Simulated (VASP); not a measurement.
Set up this calculation in VASP 6.6.1, as the native input.

```yaml
Task: single point
Functional: PBE
Potentials_or_basis: VASP PAW PBE potentials, release 64 (Cu, O)
Cutoff: 520 eV
k_mesh: 9 × 9 × 5
Occupations: fermi-dirac, width 0.05 eV
Spin: no spin polarisation
Further_INCAR_settings: ALGO = Normal; EDIFF = 1e-07; NBANDS = 25
```

The structure of CuO lies in POSCAR:

```
CuO
1.0
    1.9909680000     -2.1535500000      0.0000000000
    1.9909680000      2.1535500000      0.0000000000
    0.0000000000      0.0000000000      5.1559280000
Cu O
2 2
Direct
    0.5013910000     -0.0079200000     -0.0030990000
   -0.0018270000      0.4886990000      0.4935820000
    0.4942690000      0.5071840000      0.2521270000
    0.5085040000      0.5004420000      0.7413450000
```

The cell comes from a database or a generator and needn't be the stable form of this composition.

The cell isn't the ideal one: atoms moved at random, drawn with an rms of 0.05 Å.

One way to write it, as run:

INCAR

```
SYSTEM = CuO
PREC = Accurate
ENCUT = 520
EDIFF = 1E-7
ISMEAR = -1
SIGMA = 0.05
LREAL = .FALSE.
LASPH = .TRUE.
NELM = 100
ALGO = Normal
ISIF = 2
LWAVE = .FALSE.
LCHARG = .FALSE.
GGA = PE
NBANDS = 25
```

KPOINTS

```
regular mesh
0
G
  9 9 5
  0 0 0
```

Potentials or basis: VASP PAW PBE potentials, release 64 (Cu, O).

Command:

```sh
$ cat potpaw_PBE.64/Cu/POTCAR potpaw_PBE.64/O/POTCAR > POTCAR
$ mpirun -np 1 vasp_std > vasp.out
```

It gave:

```
Pressure               : 2.4 GPa
Largest force          : 0.651 eV/Å
Band gap on the k mesh : none (metal or under the smearing width)
```

Caveat: the run has no spin polarisation; semilocal functionals often make such compounds metallic where correlation or magnetic order opens a gap, which also shifts bond lengths.

It took 100 s on 1 thread of Intel(R) Xeon(R) 6975P-C (Granite Rapids) (shared host), peak memory 0.3 GiB.
